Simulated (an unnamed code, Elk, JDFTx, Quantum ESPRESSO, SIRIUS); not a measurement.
**TaN: programs and potentials compared**

```
CELL_PARAMETERS angstrom
0.00000 2.21132 2.21132
2.21132 0.00000 2.21132
2.21132 2.21132 0.00000
ATOMIC_POSITIONS crystal
Ta 0.50000 0.50000 0.50000
N 0.00000 0.00000 0.00000
```

The cell comes from a database or a generator and needn't be the stable form of this composition.

Alike in all runs: task equation of state; functional PBEsol; k mesh 10 × 10 × 10; occupations fermi-dirac, width 0.05 eV; no spin polarisation; no spin-orbit coupling.

```tsv
program and potentials	plane-wave cutoff (eV)	notes	equilibrium volume (Å³/atom)	bulk modulus (GPa)
Elk, all-electron APW+lo, large basis	-	-	10.47	353.9
JDFTx, PseudoDojo-SR-PBEsol-0.4.1-standard with smoothed tails	1143	-	?	?
unnamed code, all-electron LAPW, scalar-relativistic	-	-	10.47	354.2
Quantum ESPRESSO, PseudoDojo 0.4.1 SR PBEsol standard	1143	-	10.45	355.5
SIRIUS, all-electron FP-LAPW, apw+lo standard	-	-	10.47	356.0
```

Estimate from the other rows what the run with JDFTx, PseudoDojo-SR-PBEsol-0.4.1-standard with smoothed tails gave.

Equilibrium volume 10.46 Å³/atom; bulk modulus 355.4 GPa. The other rows, which needn't bracket it: equilibrium volume 10.45 to 10.47; bulk modulus 353.9 to 356.0.

Time and hardware: inputs of 2 atoms, on Arm Neoverse V1 or Arm Neoverse V2. For example: PBEsol equation of state in the unnamed code, 96 s on one thread. The hosts were shared, so the times are rough. The unnamed code was a development build. The version of Quantum ESPRESSO was 7.5.
